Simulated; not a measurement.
## What moves the pressure of Zr?

```xyz
1
Lattice="-1.8100 1.8100 1.8100 1.8100 -1.8100 1.8100 1.8100 1.8100 -1.8100" Properties=species:S:1:pos:R:3 pbc="T T T"
Zr    0.0000    0.0000    0.0000
```

The conventional cell has a = 3.620 Å, b = 3.620 Å, c = 3.620 Å, α = 90.00°, β = 90.00°, γ = 90.00°. Zr (atom 1) is surrounded by 8 Zr at 3.14 Å.

The cell comes from COD entry 9008559, which wasn't checked; take it as a given geometry.

Method: DFT, PBE, all-electron LAPW, scalar-relativistic.

Numerical set-up: a Γ-centred 16×16×16 k mesh, Fermi–Dirac smearing of 0.03 eV, basis error target 0.5 meV/atom, no spin polarisation.

In this reference run the pressure is -3.1 GPa (positive in compression). Each change below is made alone, on the same k mesh, with fractional coordinates held unless an atom is moved; x, y and z are the Cartesian axes.

One change shifts the pressure by -0.4 GPa. Which?
A. volume scaled by 0.975
B. functional lda
C. functional pbesol
D. no relativity
E. spin-orbit coupling on
F. functional r2scan

D. The others give: spin-orbit coupling on, 0.0 GPa; functional pbesol, -3.7 GPa; functional lda, -6.4 GPa; functional r2scan, +0.4 GPa; volume scaled by 0.975, +2.0 GPa.

Timing: 7 timed runs behind this needed 10 s to 1.9 min of wall time each (median 11 s), on one thread of Arm Neoverse V2 (where recorded). Launch command of the longest: `dft run input.yaml --threads 1 --pin off --max-ram 2048MiB --backend cpu --events-out ev --progress --plain --runs-dir out`. Some hosts were shared, and the program was a development build.
